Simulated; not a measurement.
# YZn: pressure against volume

YZn, Pm-3m, a = 3.579 Å. The structure is a COD entry; whether it is the stable form wasn't checked. The program: PBE, PAW, 420 eV, Γ-centred 12×12×12 mesh on 2 atoms, Gaussian smearing 0.10 eV; no spin polarisation. Symmetry fixes shape and atoms, so the cell is only scaled; pressure is positive in compression.

```
V (Å³/atom) P (GPa)
     20.166        ?
     20.853     6.85
     21.541     4.22
     22.228     1.95
     22.916    -0.01
     23.603    -1.69
     24.291    -3.13
     25.207    -4.75
```

Q: Take V0 = 22.916 Å³/atom, count pressures from its P0 = -0.01 GPa, fit the third-order Birch–Murnaghan form to the other rows, and predict the missing pressure.

A: With the Eulerian strain f = ½[(V0/V)^(2/3) − 1] and y = (P − P0)/[3f(1 + 2f)^(5/2)], the form is the line y = B0 + 1.5 B0 (B0′ − 4) f. Rows (f, y): 0.03246, 60.2; 0.02106, 60.4; 0.01026, 60.5; -0.00975, 60.3; -0.01905, 60.2; -0.03077, 60.2. Means f = 0.0007017, y = 60.300; Σ(Δf)² = 0.003004, ΣΔfΔy = 0.005894; the slope is their ratio. y = 60.30 + 1.962 f GPa, so B0 = 60.3 GPa and B0′ = 4 + 2 × (1.962)/(3 × 60.30) = 4.02. At V = 20.166, f = 0.04448, y = 60.39 and P = 9.96 GPa. The run gave 9.91 GPa, so the fit is 0.05 GPa too high, a small miss on the scale of the series.

Wall-clock times with 2 atoms in the input, where recorded: PBE single point (7 runs), 2.8 to 4.1 s each; PBE cell relaxation, 14 s. They ran on one thread of Arm Neoverse V1. The times give a sense of scale, and aren't a controlled comparison. The hosts were shared with other jobs. The program was a development build.
